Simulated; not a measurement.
PbF2 (Fluorocronite): the effect of functional

PbF2 (Fluorocronite):

```
Pb F
1.0
     0.00000    2.90316    2.90316
     2.90316    0.00000    2.90316
     2.90316    2.90316    0.00000
Pb F
1 2
Cartesian
  0.0000 0.0000 0.0000
  4.3547 4.3547 4.3547
  1.4516 1.4516 1.4516
```

The cell isn't the ideal one: volume scaled by 0.94.

Alike in all runs:

```yaml
Program: an electronic-structure code
Task: single point
Potentials_or_basis: all-electron LAPW, scalar-relativistic
Cutoff: 252 eV (chosen from the basis error)
Basis_error_allowed: 0.002 eV/atom
k_mesh: 8 × 8 × 8
Occupations: fermi-dirac, width 0.05 eV
Spin: no spin polarisation
```

```tsv
functional	gap on the mesh (eV)	pressure (GPa)
LDA	4.23	0.3
PBEsol	?	?
r2SCAN	4.90	5.2
```

Q: What does the run with functional PBEsol give?

A: gap on the mesh 4.28 eV; pressure 4.1 GPa.

Caveats: spin-orbit coupling is left out, which as a rule narrows the gap of such compounds by several tenths of an eV.

A k mesh can miss the band edges.

Timing: 3 timed runs behind this (inputs of 3 atoms) needed 3.7 to 5.2 s of wall time each, on 2 threads of Intel Xeon Platinum 8488C (Sapphire Rapids). The hosts were shared, and the program was a development build.
